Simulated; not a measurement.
**MgH2SeO5 — 17O NMR of the central transition**

Cell: a Materials Project structure (computed, not necessarily an observed phase), taken as it stands.

```
CELL_PARAMETERS angstrom
3.51953 -4.12067 0.00000
3.51953 4.12067 0.00000
-3.43179 0.00000 6.98528
ATOMIC_POSITIONS crystal
Mg 0.50000 0.00000 0.00000
Mg 0.00000 0.50000 0.50000
H 0.03223 0.13298 0.20412
H 0.86702 0.96777 0.29588
H 0.96777 0.86702 0.79588
H 0.13298 0.03223 0.70412
Se 0.58457 0.41542 0.75000
Se 0.41542 0.58457 0.25000
O 0.71832 0.32009 0.58325
O 0.67991 0.28168 0.91675
O 0.28168 0.67991 0.41675
O 0.32009 0.71832 0.08325
O 0.68446 0.75005 0.84912
O 0.24995 0.31555 0.65088
O 0.31555 0.24995 0.15088
O 0.75005 0.68446 0.34912
O 0.12277 0.87723 0.75000
O 0.87723 0.12277 0.25000
```

Sites (sets of like atoms) are named by element and the number of their first atom in this list.

The numbers come from a DFT calculation (r2SCAN, plane waves and PAW, scalar-relativistic, 500 eV cutoff, Γ-centred 5×5×3 k-points, Fermi–Dirac smearing 0.02 eV).

17O has I = 5/2 and Q = -25.58 mb (Pyykkö 2018); at 16.4 T its Larmor frequency is ν₀ = 94.7 MHz. Only the quadrupole interaction is simulated: positions count from each site's isotropic chemical shift, and shift anisotropy, dipolar and J coupling are left out.

**Question.** Give C_Q, η, the quadrupolar product P_Q = |C_Q|(1 + η²/3)^½, the second-order isotropic shift and the breadth of the pattern (static powder) for each O site.

**Answer.** 

```csv
site,first shell,C_Q (MHz),η,P_Q (MHz),δ_QIS (ppm),breadth (kHz)
O9,"1 Se at 1.66 Å, 1 Mg at 2.04 Å, angle 136°",-11.4,0.07,11.4,-87.3,45.6
O13,"1 Se at 1.68 Å, 1 Mg at 2.10 Å; also 1 H at 1.77 Å",-11.2,0.21,11.3,-84.7,48.7
O17,"2 H at 1.00 Å, 2 Mg at 2.23 Å",6.94,0.90,7.82,-41.0,29.0
```

δ_QIS = −(ν_Q²/30ν₀²)[I(I+1) − 3/4](1 + η²/3) × 10⁶ ppm with ν_Q = 3|C_Q|/[2I(2I−1)]; it falls as 1/B₀² in ppm, and the breadth as 1/B₀ in kHz.

At O9 and O13 V_zz points along the shorter of its two bonds, to Se (within 1°) in each case.

At this cell the r2SCAN pressure is -6 GPa, so with r2SCAN the cell would shrink if it were relaxed. The entry's cell may itself be off. The largest force is 0.9 eV/Å, so the atoms aren't at the calculated equilibrium and relaxing them would move these values.

The run behind this (18 atoms in its input) took 76 s (wall time) on one thread of Arm Neoverse V1. Launch command: `dft run input.yaml --threads 1 --pin off --max-ram 2560MiB --backend cpu --events-out ev --progress --plain --runs-dir out`. The host was shared, so the time is rough. The program was a development build.
